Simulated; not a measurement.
# WC (P-6m2), symmetry broken, then relaxed

Computed with an electronic-structure code, DFT PBE, scalar-relativistic, plane waves, PAW. The runs took a 420 eV cutoff, a Γ-centred 12×12×8 mesh and Gaussian smearing (0.15 eV). Spin–orbit coupling is left out, which can shift energies with elements as heavy as these. No spin polarisation. Energies are free energies at this smearing, counted from the undisturbed cell; pressure is positive in compression.

Reference structure (relaxed at this level):

```xyz
4
Lattice="0.0000 0.0000 2.8471 2.9218 0.0000 0.0000 0.0000 5.0607 0.0000" Properties=species:S:1:pos:R:3 pbc="T T T"
W     1.4609    2.5303    0.0000
W     0.0000    0.0000    0.0000
C     1.4609    0.8434    1.4235
C     0.0000    3.3738    1.4235
```

The atoms are displaced (Å, in the unstrained cell):

| atom | ux | uy | uz |
| --- | --- | --- | --- |
| W1 | 0.022 | -0.071 | 0.067 |
| W2 | 0.022 | -0.071 | 0.067 |
| C3 | -0.022 | 0.071 | -0.067 |
| C4 | -0.022 | 0.071 | -0.067 |

The atoms are then relaxed in that fixed cell.

Problem. Does the relaxation return to the undisturbed structure?

Solution. Yes (up to a choice of domain or origin): same space group and volume, and an energy 0.0 meV/atom from it. The disturbance itself cost 151.8 meV/atom. The final space group reads P-6m2 (tolerance 0.05 Å) and the volume changes by 0.00 %.

Final structure:

```xyz
4
Lattice="0.0000 0.0000 2.8471 2.9218 0.0000 0.0000 0.0000 5.0607 0.0000" Properties=species:S:1:pos:R:3 pbc="T T T"
W     1.4609    2.5302    0.0001
W     0.0000    5.0605    0.0001
C     1.4609    0.8436    1.4234
C     2.9217    3.3739    1.4234
```

The relaxation, step by step (energy from the first step):

| step | ΔE (meV/atom) | largest force component (eV/Å) | pressure (GPa) |
| --- | --- | --- | --- |
| 1 | 0.0 | 2.432 | n/a |
| 2 | -127.5 | 0.912 | n/a |
| 3 | -151.8 | 0.004 | n/a |
| 4 | -151.8 | 0.004 | n/a |

Frames along the relaxation (Å, eV/Å):

```xyz
4
Lattice="0.000 0.000 2.847 2.922 0.000 0.000 0.000 5.061 0.000" Properties=species:S:1:pos:R:3:forces:R:3 pbc="T T T" step=1
W     1.483    2.459    0.067   -0.546    2.432   -1.986
W     0.022   -0.071    0.067   -0.546    2.432   -1.986
C     1.438    0.915    1.357    0.546   -2.432    1.986
C    -0.022    3.445    1.357    0.546   -2.432    1.986
4
Lattice="0.000 0.000 2.847 2.922 0.000 0.000 0.000 5.061 0.000" Properties=species:S:1:pos:R:3:forces:R:3 pbc="T T T" step=2
W     1.463    2.506    0.033   -0.072    0.766   -0.912
W     0.003   -0.024    0.033   -0.072    0.766   -0.912
C     1.458    0.868    1.390    0.071   -0.766    0.912
C    -0.003    3.398    1.390    0.071   -0.766    0.912
4
Lattice="0.000 0.000 2.847 2.922 0.000 0.000 0.000 5.061 0.000" Properties=species:S:1:pos:R:3:forces:R:3 pbc="T T T" step=3
W     1.461    2.530    0.000   -0.001    0.004   -0.003
W     0.000    0.000    0.000   -0.001    0.004   -0.003
C     1.461    0.844    1.423    0.001   -0.004    0.003
C     0.000    3.374    1.423    0.001   -0.004    0.003
4
Lattice="0.000 0.000 2.847 2.922 0.000 0.000 0.000 5.061 0.000" Properties=species:S:1:pos:R:3:forces:R:3 pbc="T T T" step=4
W     1.461    2.530    0.000   -0.001    0.004   -0.003
W     0.000    0.000    0.000   -0.001    0.004   -0.003
C     1.461    0.844    1.423    0.001   -0.004    0.003
C     0.000    3.374    1.423    0.001   -0.004    0.003
```

Wall-clock times with 4 atoms in the input, where recorded: PBE single point (2 runs), 8.5 to 20 s each; PBE relaxation, 99 s. They ran on 2 threads of Arm Neoverse V1. Launch command: `dft run input.yaml --threads 2 --pin off --max-ram 5120MiB --backend cpu --events-out ev --progress --plain --runs-dir out`. Each time covers all that its run computed. The hosts were shared, and the program was a development build.
